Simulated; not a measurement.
Wanted: the native input for a run.

```yaml
Task: electron localisation function
Functional: PBEsol
Potentials_or_basis: JTH PAW
Cutoff: 450 eV
Density_cutoff: 1801 eV
k_mesh: 8 × 8 × 5
Occupations: fermi-dirac, width 0.1 eV
Spin: no spin polarisation
```

The system is SnS2 (Berndtite-2T).

```
Sn S
1.0
     3.63900    0.00000    0.00000
    -1.81950    3.15147    0.00000
     0.00000    0.00000    5.86800
Sn S
1 2
Direct
  0.00000 0.00000 0.00000
  0.66667 0.33333 0.75000
  0.33333 0.66667 0.25000
```

One way to write it, as run:

input.yaml

```yaml
crystal:
  lattice:
    - [3.639, 0.0, 0.0]
    - [-1.8195, 3.1514664444, 0.0]
    - [0.0, 0.0, 5.868]
  atoms:
    - { symbol: Sn, position: [0.0, 0.0, 0.0] }
    - { symbol: S, position: [0.6666666667, 0.3333333333, 0.75] }
    - { symbol: S, position: [0.3333333333, 0.6666666667, 0.25] }
hamiltonian:
  xc: pbesol
  pseudopotentials: { kind: paw, source: jth, xc_functional: pbe }
kpoints:
  mp_grid: { grid: [8, 8, 5] }
scf:
  occupations: { method: fermi_dirac, width: 0.1 }
  eigensolver: { kind: davidson }
output:
  forces: true
  stress: true
  eigenvalues: true
  write_density: true
  write_potential: true
  elf: true
  volumetric_format: npy
basis:
  ecutwfc: "33.1 Ry"
```

Potentials or basis: JTH PAW.

Run with:

```sh
$ dft run input.yaml --threads 2 --pin off --max-ram 5120MiB --backend cpu --events-out ev --progress --plain --runs-dir out
```

Results of the run:

```json
{
  "Pressure": "1.2 GPa",
  "Largest force": "0.102 eV/Å",
  "Band gap on the k mesh": "1.37 eV, indirect (least direct gap 1.85 eV)"
}
```

Caveat: odd divisions of the mesh miss points on the zone boundary, where band edges often lie, so the gap on the mesh can be too wide; the pressure holds a Pulay correction of +0.5 GPa for the finite cutoff; spin-orbit coupling is left out, which moves the levels of the heavy elements; this functional lacks dispersion, which binds the layers, so the pressure and a relaxed spacing across them are unreliable; the cutoff lies under the one recommended for these potentials.

Wall time 0.83 s on 2 threads of AMD EPYC 9R45 96-Core Processor (Zen 5) (shared host), peak memory 0.38 GiB.
